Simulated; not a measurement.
Runs of the program on WS2. It takes space group R3m (No. 160, trigonal). The conventional cell has a = 3.158 Å, b = 3.158 Å, c = 18.490 Å, α = 90.00°, β = 90.00°, γ = 120.00°. W (site symmetry 3m) has 6 S at 2.39 to 2.42 Å as nearest neighbours. S (site symmetry 3m) is surrounded by 3 W at 2.42 Å. Around S (site symmetry 3m) lie 3 W at 2.39 Å. Measurements of this composition are mostly on another form, of space group No. 194.

```tsv
task	level	cell	cutoff (eV)	basis error allowed	gap on the mesh (eV)	pressure (GPa)	V0 of scaled cells (Å³/atom)	B0 (GPa)	largest force (eV/Å)
equation of state	LDA	as given	-	0.002 eV/atom	-	-	17.37	177	-
single point	PBEsol	as given	289	0.001 eV/atom	(a)	-0.6	-	-	(b)
single point	PBEsol	atoms moved at random, drawn with an rms of 0.05 Å	303	0.001 eV/atom	0.93	-3.6	-	-	1.65
equation of state	PBEsol	as given	-	0.001 eV/atom	-	-	17.68	169	-
equation of state	r2SCAN	as given	-	0.002 eV/atom	-	-	18.02	(c)	-
```

Alike in all rows: potentials or basis all-electron LAPW, scalar-relativistic; no spin polarisation; k mesh 10 × 10 × 10; smearing fermi-dirac 0.05 eV.

**Question.** Estimate the missing entries.

**Answer.** (a) 1.02; (b) 0.60; (c) 166.

Caveats: the cell was scaled at fixed shape and fractional positions, which overstates the stiffness of a crystal with free parameters, most of all of layers and chains (some runs); spin-orbit coupling is left out, which moves the levels of the heavy elements (some runs).

A k mesh can miss the band edges, and the runs leave out spin-orbit coupling on W.

Wall times with 3 atoms in the input: PBEsol single point (2 runs), 71 s to 6.5 min each; LDA equation of state, 7.3 min; r2SCAN equation of state, 7.4 min; PBEsol equation of state, 8.4 min. They ran on 2 threads of AMD EPYC 7R43 (Zen 3). Each time covers all that its run computed. The hosts were shared with other jobs. The program was a development build.
